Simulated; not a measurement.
The system is CrSBr.

```xyz
6
Lattice="3.5405 0.0000 0.0000 0.0000 4.7555 0.0000 0.0000 0.0000 8.3940" Properties=species:S:1:pos:R:3 pbc="T T T"
Br    1.7702    2.3777    2.8040
Br    0.0000    0.0000    5.5901
Cr    0.0000    2.3777    1.0178
Cr    1.7702    0.0000    7.3762
S     0.0000    0.0000    0.5918
S     1.7702    2.3777    7.8023
```

The cell is a database's computed one.

Base run:

```yaml
Program: an electronic-structure code
Functional: PBEsol
Potentials_or_basis: built-in PAW
Cutoff: "420 eV (not typed: the program's choice for these potentials)"
k_mesh: 8 × 6 × 3
Occupations: fermi-dirac, width 0.05 eV
Spin: collinear spin, ferromagnetic start
Starting_moments: "[0.0, 0.0, 3.0, 3.0, 0.0, 0.0] μB"
Hubbard_terms: Cr d U = 5 eV
```

Its results: band gap on the k mesh 0.35 eV, indirect (least direct gap 0.46 eV); pressure 1.2 GPa; net moment 6.00 μB per cell; site moments Br -0.11; Cr +3.06; S -0.29 μB; largest force 0.207 eV/Å.

**Question.** The run is repeated on the same cell with these changes: hubbard terms from Cr d U = 5 eV to Cr d U = 8 eV. What comes out?

**Answer.** Band gap on the k mesh none (metal or under the smearing width); pressure 4.4 GPa; net moment 6.00 μB per cell; site moments Br -0.18; Cr +3.32; S -0.45 μB; largest force 0.431 eV/Å.

Caveats: the magnetic or orbital state may not be the lowest; only a ferromagnetic start was run, and an antiferromagnetic order may lie lower in energy; the PAW data sets come from PBE, with cores solved anew for the run's functional, which leaves a small shift of forces and pressure; the density of states is complete only up to the lowest level of the last band computed; odd divisions of the mesh miss points on the zone boundary, where band edges often lie, so the gap on the mesh can be too wide (some runs).

A k mesh can miss the band edges.

Timing: of two timed runs behind this (inputs of 6 atoms), the shorter needed 53 s of wall time and the longer 3.5 min, on 2 threads of Arm Neoverse V2. Launch command: `dft run input.yaml --threads 2 --pin off --max-ram 5632MiB --backend cpu --events-out ev --progress --plain --runs-dir out`. The hosts were shared, so the times are rough. The program was a development build.
